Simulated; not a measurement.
TiZnH₁₂O₆F₆, one structure, two calculations

Cell: a Materials Project structure (computed, not necessarily an observed phase), its atoms then relaxed with PBE in this cell.

```cif
data_TiZnH12O6F6
_symmetry_space_group_name_H-M 'R-3:H'
_symmetry_Int_Tables_number 148
_cell_length_a 9.3898
_cell_length_b 9.3898
_cell_length_c 9.5658
_cell_angle_alpha 90.000
_cell_angle_beta 90.000
_cell_angle_gamma 120.000
loop_
_atom_site_label
_atom_site_type_symbol
_atom_site_symmetry_multiplicity
_atom_site_Wyckoff_symbol
_atom_site_fract_x
_atom_site_fract_y
_atom_site_fract_z
Ti Ti 3 b 0.0000 0.0000 0.5000
Zn Zn 3 a 0.0000 0.0000 0.0000
H3 H 18 f 0.1604 0.9632 0.7800
H4 H 18 f 0.3749 0.2359 0.4483
O O 18 f 0.4828 0.3361 0.4552
F F 18 f 0.1118 0.1882 0.6129
```

One atom of each set is listed; the run and its k-mesh use a cell of 26 atoms with edges of 6.29, 6.29, 6.29 Å.

First run. Method: Kohn–Sham DFT, PBE, plane waves and PAW, scalar-relativistic, 420 eV cutoff, Γ-centred 4×4×4 k-points, Fermi–Dirac smearing 0.02 eV.

```tsv
site	V_zz (10²¹ V/m²)	η
Ti	0.32	0.00
Zn	-0.21	0.00
H3	3.63	0.12
H4	3.61	0.12
O	-14.18	0.69
F	3.93	0.55
```

Second run. The same atoms and settings, except that the functional is r2SCAN and the cutoff is 500 eV.

Problem. Given the first result, estimate the second.

Solution. 

| site | V_zz | η | change of V_zz |
| --- | --- | --- | --- |
| Ti | 0.29 | 0.00 | -0.03 |
| Zn | -0.14 | 0.00 | +0.07 |
| H3 | 3.54 | 0.12 | -0.09 |
| H4 | 3.52 | 0.12 | -0.09 |
| O | -14.45 | 0.70 | -0.27 |
| F | 4.07 | 0.48 | +0.14 |

The largest change of V_zz is on O, from -14.18 to -14.45. In per cent, |V_zz| changes by -3 on H, +2 on O, +3 on F (all sites that start above 0.5).

The lattice is static: at room temperature water may turn and average the couplings of its hydrogen.
For the second run: The largest force is 0.5 eV/Å, so the atoms aren't at the calculated equilibrium and relaxing them would move these values. With these PAW files V_zz is typically within 2 to 3 % of all-electron values, but misses above 10 % occur on Zn.

Time and hardware: of two timed runs behind this (inputs of 26 atoms), the shorter took 51 s of wall time and the longer 78 s, on one thread of Arm Neoverse V2. Launch command: `dft run input.yaml --threads 1 --pin off --max-ram 2560MiB --backend cpu --events-out ev --progress --plain --runs-dir out`. The hosts were shared, so the times are rough. The program was a development build.
